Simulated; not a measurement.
Structure: a 7-atom cell of ZnGa2Se4 (I-4) from a materials database, at its r2SCAN minimum. Zn has 4 Se at 2.47 Å; Ga has 4 Se at 2.42 Å; Se has 2 Ga at 2.42 Å and 1 Zn at 2.47 Å.

Space group I-4 (No. 82). a = 5.567 Å, b = 5.567 Å, c = 10.936 Å, α = 90.00°, β = 90.00°, γ = 90.00°
```csv
atom,site,symmetry,x,y,z
Zn,2b,-4..,0.5000,0.5000,0.0000
Ga,2d,-4..,0.5000,0.0000,0.2500
Ga,2a,-4..,0.0000,0.0000,0.0000
Se,8g,1,0.7570,0.2638,0.3678
```

The questions ask for values computed with a PAW code on this geometry. Calculated for a static, non-magnetic cell.

Given (6×6×6 mesh): PBE gives a direct gap of 1.54 eV at Γ.

(1) Estimate the gap with PBE+SOC on 6×6×6.

(2) What does r2SCAN give for the gap (6×6×6 mesh)?

(3) Estimate the gap with HSE06 on 4×4×4.

(4) What do these levels agree on?

Results:

(1) With PBE+SOC the gap is 1.41 eV and direct, at Γ. The gap differs by -0.13 eV from PBE's.

(2) The r2SCAN gap is direct at Γ: 2.04 eV. The gap differs by +0.50 eV from PBE's.

(3) With HSE06 the gap is 2.52 eV and direct, at Γ. The gap differs by +0.98 eV from PBE's.

(4) r2SCAN covers 51 % of the step from PBE to HSE06, while HSE06 needs about 8 times r2SCAN's rough cost (on a coarser mesh). Spin-orbit coupling moves PBE's least or direct gap by up to 0.131 eV, so it has to be included where a tenth of an eV counts. All these functionals give a gap of the same kind, direct.

Only the levels marked +SOC include spin-orbit coupling.

Cost: 7 timed runs behind this (inputs of 7 atoms) took 22 s to 4 min of wall time each (median 1.7 min), on 4 threads of Arm Neoverse V1. Of these: PBE band structure, 22 s; r2SCAN single point, 27 s; PBE relaxation, 43 s; r2SCAN relaxation, 1.7 min; HSE06 single point, 3.9 min. The times give a sense of scale, and aren't a controlled comparison. The hosts were shared, and the program was a development build.
